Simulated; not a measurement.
**TaAlO₄: pressure against volume**

TaAlO₄, Cmmm, a = 6.437 Å, b = 6.591 Å, c = 3.002 Å. The structure is a Materials Project entry; whether it is the stable form wasn't checked. The program: PBE, PAW, 420 eV, Γ-centred 6×6×10 mesh on 6 atoms, Gaussian smearing 0.02 eV; no spin polarisation. Shape and atoms are relaxed at each volume; pressure is positive in compression.

| V (Å³/atom) | P (GPa) |
| --- | --- |
| 9.339 | ? |
| 9.658 | 24.52 |
| 9.976 | 14.82 |
| 10.294 | 6.72 |
| 10.613 | 0.00 |
| 10.931 | -5.37 |
| 11.250 | -9.45 |
| 11.674 | -12.78 |

Problem. Take V0 = 10.613 Å³/atom, fit the third-order Birch–Murnaghan form to the other rows, and predict the missing pressure.

Solution. With the Eulerian strain f = ½[(V0/V)^(2/3) − 1] and y = P/[3f(1 + 2f)^(5/2)], the form is the line y = B0 + 1.5 B0 (B0′ − 4) f. Rows (f, y): 0.03244, 215.3; 0.02106, 211.6; 0.01028, 207.1; -0.00974, 193.0; -0.01906, 182.1; -0.03077, 162.3. Means f = 0.0007017, y = 195.23; Σ(Δf)² = 0.003004, ΣΔfΔy = 2.403; the slope is their ratio. y = 194.7 + 800.1 f GPa, so B0 = 194.7 GPa and B0′ = 4 + 2 × (800.1)/(3 × 194.7) = 6.74. At V = 9.339, f = 0.04450, y = 230.30 and P = 38.05 GPa. The run gave 36.04 GPa, so the fit is 2.01 GPa too high, 4.1 % of the span of the series, against an rms of 0.37 GPa on the fitted rows. The row lies outside the fitted range. A fourth-order term fitted to the same rows gives P = 35.03 GPa at this row's volume (the line 38.05, the run 36.04), which recovers part of the miss.

Spin–orbit coupling is left out, which can shift energies with elements as heavy as these.

Wall times with 6 atoms in the input, where recorded: PBE fixed-volume relaxation (7 runs), 37 to 71 s each on one thread (processor not recorded); PBE cell relaxation, 65 s on one thread of Arm Neoverse V1. The times give a sense of scale, and aren't a controlled comparison. Some hosts were shared with other jobs. The program was a development build.
